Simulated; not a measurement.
Input and command of a plane-wave DFT calculation:

```yaml
crystal:
  lattice:
    - [4.42584, 0.0, 0.0]
    - [0.0, 4.42584, 0.0]
    - [0.0, 0.0, 4.26192]
  atoms:
    - { symbol: Rb, position: [0.5, 0.5, 0.5] }
    - { symbol: Au, position: [0.0, 0.0, 0.0] }
basis:
  ecutwfc: 500
kpoints:
  mp_grid: { grid: [8, 8, 8] }
hamiltonian:
  xc: r2scan
scf:
  occupations: { method: gaussian, width: 0.05 }
output:
  forces: true
  stress: true
  eigenvalues: true
```

```bash
dft run input.yaml --threads 1 --pin off --max-ram 2560MiB --backend cpu --events-out ev --progress --plain --runs-dir out
```

Processor: Arm Neoverse V2, 1 thread, on a host shared with other jobs.

Problem. Estimate time, memory and problem size.

Solution. About 14 s on 1 thread of Arm Neoverse V2, on a shared host, peak memory 0.58 GiB. It solves 18 bands at 75 k points (the mesh reduced by symmetry) with about 2115 plane waves, in 6 SCF iterations.
